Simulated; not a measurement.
# One input, then a changed one: B2W

First run: DFT, PBE, PAW with the program's default frozen-core files, scalar-relativistic.

Command: `dft run input.yaml --threads 1 --pin off --max-ram 3072MiB --backend cpu --events-out ev --progress --plain --runs-dir out` It took 2 s on 1 thread of AMD EPYC 9R45 96-Core Processor (Zen 5), with other jobs on the host, peak memory 0.46 GiB.

```yaml
crystal:
  lattice:
    - [2.7438520952, 0.0, 0.0]
    - [-1.3719260476, 2.3762456186, 0.0]
    - [0.0, 0.0, 2.7711089041]
  atoms:
    - { symbol: B, position: [0.3333333333, 0.6666666667, 0.5] }
    - { symbol: B, position: [0.6666666667, 0.3333333333, 0.5] }
    - { symbol: W, position: [0.0, 0.0, 0.0] }
kpoints:
  mp_grid: { grid: [14, 14, 12] }
  band_path:
    path:
      - [0.0, 0.0, 0.0]
      - [0.5, 0.0, 0.0]
      - [0.3333333333, 0.3333333333, 0.0]
      - [0.0, 0.0, 0.0]
      - [0.0, 0.0, 0.5]
      - [0.5, 0.0, 0.5]
      - [0.3333333333, 0.3333333333, 0.5]
      - [0.0, 0.0, 0.5]
      - [0.5, 0.0, 0.5]
    npoints: 6
scf:
  occupations: { method: fermi_dirac, width: 0.05 }
hamiltonian:
  xc: pbe
  pseudopotentials: { kind: paw }
output:
  forces: true
  stress: true
  eigenvalues: true
  efg: { contact_densities: true }
  populations: true
```

The base volume is that of a database entry, so it needn't be at zero pressure; the structure needn't be the stable phase, at rest or compressed.

This run: volume at 0.75 of the series' base cell.

It converges in 6 SCF iterations at a pressure of 271.1 GPa, cutoff 420 eV.

A second input differs as follows:

```diff
   occupations: { method: fermi_dirac, width: 0.05 }
+  max_iter: 75
 hamiltonian:
   populations: true
+basis:
+  ecutwfc: "520 ev"
```

Q: What is wrong with it, and what does the program do?

A: The change was made to test a mistyped or wrong unit on the cutoff. The run is refused before any iteration. The log ends:
```
Error: YAML parse error: error: line 37 column 12: unknown unit factor `ev` — a unit is read by its exact case: `eV` is a unit here, `ev` is not
  --> <input>:37:12
   |
35 |   populations: true
36 | basis:
37 |   ecutwfc: "520 ev"
   |            ^ unknown unit factor `ev` — a unit is read by its exact case: `eV` is a unit here, `ev` is not
```
